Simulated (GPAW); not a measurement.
# CdO (Monteponite) (Fm-3m) in GPAW: notebook, part 2 of 2

GPAW 26.7.0.

## (4) Equation of state, optPBE-vdW

File run.py:

```python
import spglib
from ase import Atoms
from ase.eos import EquationOfState
from ase.io import Trajectory, read
from ase.units import GPa
from gpaw import GPAW, PW

atoms = read('CdO.cif')
cell, positions, numbers = spglib.find_primitive(
    (atoms.cell[:], atoms.get_scaled_positions(), atoms.numbers), symprec=1e-4)
atoms = Atoms(numbers, cell=cell, scaled_positions=positions, pbc=True)

traj = Trajectory('eos.traj', 'w')
volumes, energies = [], []
for x in [0.94, 0.96, 0.98, 1.0, 1.02, 1.04, 1.06]:
    a = atoms.copy()
    a.set_cell(atoms.cell * x**(1 / 3), scale_atoms=True)
    calc = GPAW(mode=PW(800),
                xc={'name': 'optPBE-vdW', 'backend': 'libvdwxc'},
                kpts={'size': (8, 8, 8), 'gamma': True},
                occupations={'name': 'fermi-dirac', 'width': 0.05},
                nbands=18,
                convergence={'density': 1e-05, 'energy': 1e-05},
                maxiter=150,
                txt=f'eos-{x:.2f}.txt')
    a.calc = calc
    energies.append(a.get_potential_energy(force_consistent=True))
    volumes.append(a.get_volume())
    calc.write(f'eos-{x:.2f}.gpw')
    traj.write(a)
    print(f'{x:.2f} {volumes[-1]:10.4f} A^3 {energies[-1]:14.6f} eV', flush=True)

v0, e0, B = EquationOfState(volumes, energies, eos='birchmurnaghan').fit()
print(f'V0 = {v0:.4f} A^3, E0 = {e0:.6f} eV, B0 = {B / GPa:.2f} GPa')
```

CdO.cif is that of step 2.

Potentials or basis: GPAW PAW data sets (gpaw-data 1.2.1), pw.

Command:

```bash
OMP_NUM_THREADS=1 python run.py
```

What it wrote:

```text
__  _  _
 | _ |_)|_||  |
 |__||  | ||/\| - 26.7.0

Input parameters:
  mode=PW(ecut=800.0),
  convergence={'density': 1e-05, 'energy': 1e-05},
  kpts=MonkhorstPack(size=(8, 8, 8), gamma=True),
  maxiter=150,
  nbands=18,
  occupations=Occupations(name='fermi-dirac', width=0.05),
  xc=XC(name='optPBE-vdW', backend='libvdwxc')

Diagonalizing LCAO Hamiltonian
Converting LCAO to pw mode

              O

       Cd

Atoms  # Å, Bohr magnetons
|   | symbol |        x |        y |        z |    initial magnetic moments |
|---|--------|----------|----------|----------|-----------------------------|
| 0 |     Cd | 0.000000 | 0.000000 | 0.000000 | ( 0.0000,  0.0000,  0.0000) |
| 1 |      O | 2.301538 | 2.301538 | 2.301538 | ( 0.0000,  0.0000,  0.0000) |

Unit cell  # Å
| periodic |        x |        y |        z |  lengths |    angles |
|----------|----------|----------|----------|----------|-----------|
|      yes | 0.000000 | 2.301538 | 2.301538 | 3.254866 | 60.000000 |
[... 194 lines left out ...]
|---------|-|-------------|-------|-------|
|iter:   1| |  -35.027564 | -0.42 |       |
|iter:   2| |  -34.439996 | -2.15 | -0.93 |
|iter:   3| |  -33.072287 | -0.95 | -0.99 |
|iter:   4| |  -33.062239 | -3.25 | -1.53 |
|iter:   5| |  -33.060186 | -3.38 | -1.79 |
|iter:   6| |  -33.060327 | -5.07 | -2.83 |
|iter:   7| |  -33.060354c| -6.19 | -3.31 |
|iter:   8| |  -33.060354c| -7.72c| -4.19 |
|iter:   9| |  -33.060354c| -7.58c| -4.93 |
|iter:  10| |  -33.060354c| -8.24c| -5.54c|

Converged in 10 steps
Energy contributions relative to reference atoms: (reference = -154213.970638)

Energy contributions:
  Kinetic:          42.963762
  Coulomb:         -37.430392
  Zero:              0.106709
  External:          0.000000
  Xc:              -38.699981
  Entropy:          -0.000904
  Spinorbit:         0.000000
  ----------------------------
  Free energy:     -33.060806
  Extrapolated:    -33.060354

dipole moment: (-14.901085, -14.901085, -14.901085)  # |e|*Ang

Fermi level: 7.375
Eigenvalues  # (at kpt = [0.000, 0.000, 0.000])
| band index |      eig [eV] | occ [0-2] |
|------------|---------------|-----------|
|          0 |       -10.496 |     2.000 |
|        ... |               |           |
|          2 |         0.383 |     2.000 |
|          3 |         0.383 |     2.000 |
|          4 |         0.726 |     2.000 |
|          5 |         0.726 |     2.000 |
|          6 |         5.616 |     2.000 |
|          7 |         5.616 |     2.000 |
[... 8 lines left out ...]
|         16 |        26.317 |     0.000 |
|         17 |        31.380 |     0.000 |

No gap
No difference between direct/indirect transitions
# Writing to eos-0.94.gpw (mode='')
```

Results:

* Equilibrium volume: 13.72 Å³/atom (rough: see the caveat)
* Bulk modulus: 126 GPa (rough)

Energy against volume, from the lowest point:
| volume (Å³/atom) | energy (meV/atom) |
| --- | --- |
| 12.191 | 84.06 |
| 12.451 | 55.77 |
| 12.710 | 34.00 |
| 12.970 | 18.11 |
| 13.229 | 7.52 |
| 13.488 | 1.62 |
| 13.748 | 0.00 |

Caveat: the minimum lies near or beyond the end of the volumes run; the PAW data sets were made with another functional, which shifts forces and pressure a little.

## (5) Band structure, PW91, spin-orbit coupling, no magnetisation

File run.py:

```python
import numpy as np
from ase.dft.bandgap import bandgap
from ase.io import read, write
from ase.units import GPa
from gpaw import GPAW, PW, setup_paths
from gpaw.spinorbit import soc_eigenstates

setup_paths.insert(0, '.')

atoms = read('CdO.cif')

calc = GPAW(mode=PW(800),
            xc='GGA_X_PW91+GGA_C_PW91',
            kpts={'size': (8, 8, 8), 'gamma': True},
            occupations={'name': 'fermi-dirac', 'width': 0.05},
            nbands=18,
            convergence={'density': 1e-05, 'energy': 1e-05},
            maxiter=150,
            txt='gpaw.txt')
atoms.calc = calc
energy = atoms.get_potential_energy()
forces = atoms.get_forces()
stress = atoms.get_stress()
calc.write('gs.gpw')
write('result.traj', atoms)
print(f'Energy: {energy:.6f} eV')
print('Forces (eV/A):')
print(forces.round(4))
print('Stress (GPa):', (stress / GPa).round(3))
print('Fermi level:', round(calc.get_fermi_level(), 4), 'eV')
print(f'Gap: {bandgap(calc)[0]:.4f} eV, direct: {bandgap(calc, direct=True)[0]:.4f} eV')

path = atoms.cell.bandpath('GXWKGLUWLK,UX', npoints=80, eps=1e-4)
bs_calc = calc.fixed_density(kpts=path, symmetry='off', nbands=27,
                             convergence={'bands': 'CBM+6.0', 'eigenstates': 1e-6}, txt='bands.txt')
bs = bs_calc.band_structure()
bs.write('bs.json')
print(f'Gap on the path: {bandgap(bs_calc)[0]:.4f} eV')

soc = soc_eigenstates(bs_calc, theta=0, phi=0)
np.savetxt('soc_bands.dat', soc.eigenvalues(), fmt='%.4f')
mesh = soc_eigenstates('gs.gpw', theta=0, phi=0)
np.savetxt('soc_mesh.dat', mesh.eigenvalues(), fmt='%.4f')
print('Fermi level with spin-orbit coupling:', round(mesh.fermi_level, 4), 'eV')
```

File CdO.cif:

```cif
data_CdO
_cell_length_a 3.32269476
_cell_length_b 3.32269476
_cell_length_c 3.32269476
_cell_angle_alpha 60.00000000
_cell_angle_beta 60.00000000
_cell_angle_gamma 60.00000000
_space_group_name_H-M_alt 'P1'
_space_group_name_Hall 'P 1'
_space_group_IT_number 1
loop_
_space_group_symop_operation_xyz
'x,y,z'
loop_
_atom_site_label
_atom_site_type_symbol
_atom_site_symmetry_multiplicity
_atom_site_Wyckoff_symbol
_atom_site_fract_x
_atom_site_fract_y
_atom_site_fract_z
_atom_site_occupancy
Cd1 Cd 1 a 0.0000000000 0.0000000000 0.0000000000 1
O1 O 1 a 0.5000000000 0.5000000000 0.5000000000 1
```

Potentials or basis: PAW data sets generated in the run's folder for this functional, pw.

Command:

```bash
gpaw-setup -f GGA_X_PW91+GGA_C_PW91 Cd O
OMP_NUM_THREADS=1 python run.py
```

gpaw.txt:

```text
__  _  _
 | _ |_)|_||  |
 |__||  | ||/\| - 26.7.0

Input parameters:
  mode=PW(ecut=800.0),
  convergence={'density': 1e-05, 'energy': 1e-05},
  kpts=MonkhorstPack(size=(8, 8, 8), gamma=True),
  maxiter=150,
  nbands=18,
  occupations=Occupations(name='fermi-dirac', width=0.05),
  xc=XC(name='GGA_X_PW91+GGA_C_PW91')

Diagonalizing LCAO Hamiltonian
Converting LCAO to pw mode

                 O

       Cd

Atoms  # Å, Bohr magnetons
|   | symbol |        x |        y |        z |    initial magnetic moments |
|---|--------|----------|----------|----------|-----------------------------|
| 0 |     Cd | 0.000000 | 0.000000 | 0.000000 | ( 0.0000,  0.0000,  0.0000) |
| 1 |      O | 3.322695 | 1.918359 | 1.356484 | ( 0.0000,  0.0000,  0.0000) |

Unit cell  # Å
| periodic |        x |        y |        z |  lengths |    angles |
|----------|----------|----------|----------|----------|-----------|
|      yes | 3.322695 | 0.000000 | 0.000000 | 3.322695 | 60.000000 |
|      yes | 1.661347 | 2.877538 | 0.000000 | 3.322695 | 60.000000 |
|      yes | 1.661347 | 0.959179 | 2.712969 | 3.322695 | 60.000000 |

Number of symmetries: 48
Symmetry operations  # r_c * U_cc + t_c -> r_c
|    | kind |            matrix            |
|----|------|------------------------------|
|  0 |  σ   |  1, 0, 0,  1, 0,-1,  1,-1, 0 |
|  1 |  C2  |  1, 0, 0,  1,-1, 0,  1, 0,-1 |
|  2 |  E   |  1, 0, 0,  0, 1, 0,  0, 0, 1 |
|  3 |  σ   |  1, 0, 0,  0, 0, 1,  0, 1, 0 |
|  4 |  C4  |  1, 0,-1,  1, 0, 0,  1,-1, 0 |
|  5 |  S6  |  1, 0,-1,  1,-1, 0,  1, 0, 0 |
|  6 |  σ   |  1, 0,-1,  0, 1,-1,  0, 0,-1 |
|  7 |  C3  |  1, 0,-1,  0, 0,-1,  0, 1,-1 |
|  8 |  S6  |  1,-1, 0,  1, 0, 0,  1, 0,-1 |
[... 167 lines left out ...]
- Maximum [total energy] change in last 3 cyles: 1e-05 eV / valence electron
- Maximum integral of absolute [eigenst]ate change: 4e-08 eV^2 / valence electron
maximum number of iterations: 150

SCF iterations
|iter     | |      energy | eigst |  dens |
|---------|-|-------------|-------|-------|
|iter:   1| |  -10.029140 | -0.48 |       |
|iter:   2| |   -9.482645 | -2.22 | -0.95 |
|iter:   3| |   -8.262999 | -1.10 | -1.00 |
|iter:   4| |   -8.247928 | -3.34 | -1.51 |
|iter:   5| |   -8.242353 | -3.49 | -1.75 |
|iter:   6| |   -8.242402 | -5.28 | -2.95 |
|iter:   7| |   -8.242414c| -6.35 | -3.34 |
|iter:   8| |   -8.242414c| -8.36c| -4.37 |
|iter:   9| |   -8.242414c| -8.26c| -5.01c|

Converged in 9 steps
Energy contributions relative to reference atoms: (reference = -154238.710010)

Energy contributions:
  Kinetic:          28.775571
  Coulomb:         -25.462193
  Zero:              0.179842
  External:          0.000000
  Xc:              -11.735170
  Entropy:          -0.000925
  Spinorbit:         0.000000
  ----------------------------
  Free energy:      -8.242877
  Extrapolated:     -8.242414

dipole moment: (-21.594325, -12.467489, -8.815846)  # |e|*Ang

Fermi level: 6.465
Eigenvalues  # (at kpt = [0.000, 0.000, 0.000])
| band index |      eig [eV] | occ [0-2] |
|------------|---------------|-----------|
|          0 |       -11.014 |     2.000 |
|        ... |               |           |
|          2 |        -0.331 |     2.000 |
|          3 |        -0.331 |     2.000 |
|          4 |        -0.037 |     2.000 |
|          5 |        -0.037 |     2.000 |
|          6 |         4.923 |     2.000 |
|          7 |         4.923 |     2.000 |
[... 8 lines left out ...]
|         16 |        24.406 |     0.000 |
|         17 |        29.572 |     0.000 |

No gap
No difference between direct/indirect transitions

Forces  # eV/Ang
|       x |       y |        z |
|---------|---------|----------|
| 0.00000 | 0.00000 | -0.00000 |  # Cd   0
| 0.00000 | 0.00000 |  0.00000 |  # O    1

Stress tensor  # eV/Ang^3
|         x |         y |         z |
|-----------|-----------|-----------|
| -0.030753 |  0.000000 |  0.000000 |
|  0.000000 | -0.030753 | -0.000000 |
|  0.000000 |  0.000000 | -0.030753 |

# Writing to gs.gpw (mode='')
```

stdout:

```text
Energy: -8.242414 eV
Forces (eV/A):
[[ 0.  0. -0.]
 [ 0.  0.  0.]]
Stress (GPa): [-4.927 -4.927 -4.927 -0.     0.     0.   ]
Fermi level: 6.4652 eV
Gap: 0.0000 eV, direct: 0.0000 eV
Gap on the path: 0.0000 eV
Fermi level with spin-orbit coupling: 6.4713 eV
```

What came out:

| Quantity | Value |
| --- | --- |
| Free energy | -8.2429 eV |
| Pressure | 4.9 GPa |
| Band gap along the path | none (metal or under the smearing width) |

Levels at the corners of the path, in eV from the Fermi level:
```tsv
point	band 14	band 15	band 16	band 17	band 18	band 19	band 20
Γ	-1.59	-1.53	-1.53	-1.53	-1.53	-0.57	-0.57
X	-4.50	-2.55	-2.55	-2.47	-2.47	3.71	3.71
W	-3.17	-3.14	-3.14	-2.02	-2.02	5.82	5.82
K	-3.55	-3.03	-3.03	-1.43	-1.43	5.24	5.24
Γ	-1.59	-1.53	-1.53	-1.53	-1.53	-0.57	-0.57
L	-3.93	-0.16	-0.16	-0.13	-0.13	4.26	4.26
U	-3.55	-3.03	-3.03	-1.43	-1.43	5.24	5.24
W	-3.17	-3.14	-3.14	-2.02	-2.02	5.82	5.82
L	-3.93	-0.16	-0.16	-0.13	-0.13	4.26	4.26
K	-3.55	-3.03	-3.03	-1.43	-1.43	5.24	5.24
U	-3.55	-3.03	-3.03	-1.43	-1.43	5.24	5.24
X	-4.50	-2.55	-2.55	-2.47	-2.47	3.71	3.71
```

Caveat: spin-orbit coupling was added after a scalar SCF, so levels and gaps hold it while energy, forces, pressure and moments don't; this program's spin-orbit splittings come out too wide for heavy elements; this crystal is a semiconductor, whose small gap the functional closes, so the metal is an error of the method.

## (6) Summary

```csv
task,level,potentials or basis,spin,band path,band points,spin axis theta (degrees),spin axis phi (degrees),soc after scf,V0 of scaled cells (Å³/atom),B0 (GPa)
equation of state,PBEsol+D4,"PAW data sets generated in the run's folder for this functional, pw",off,-,-,-,-,-,12.68,153
equation of state,revPBE+D4,"the program's PAW data sets (release 1.2.1) made for this functional, pw",off,-,-,-,-,-,13.18,132
equation of state,optPBE-vdW,"GPAW PAW data sets (gpaw-data 1.2.1), pw",off,-,-,-,-,-,-,-
band structure,PW91,"PAW data sets generated in the run's folder for this functional, pw","SOC, no magnetisation","GXWKGLUWLK,UX",80,0,0,second variation,-,-
```

Alike in all rows: cell as given; k mesh 8 × 8 × 8; cutoff (eV) 800; smearing fermi-dirac 0.05 eV.

Caveats: the minimum lies near or beyond the end of the volumes run (some runs); the PAW data sets were made with another functional, which shifts forces and pressure a little (some runs); spin-orbit coupling was added after a scalar SCF, so levels and gaps hold it while energy, forces, pressure and moments don't (some runs); this program's spin-orbit splittings come out too wide for heavy elements (some runs); this crystal is a semiconductor, whose small gap the functional closes, so the metal is an error of the method (some runs).

Total energies depend on the potentials used, so only differences within one code and one set of settings carry meaning.
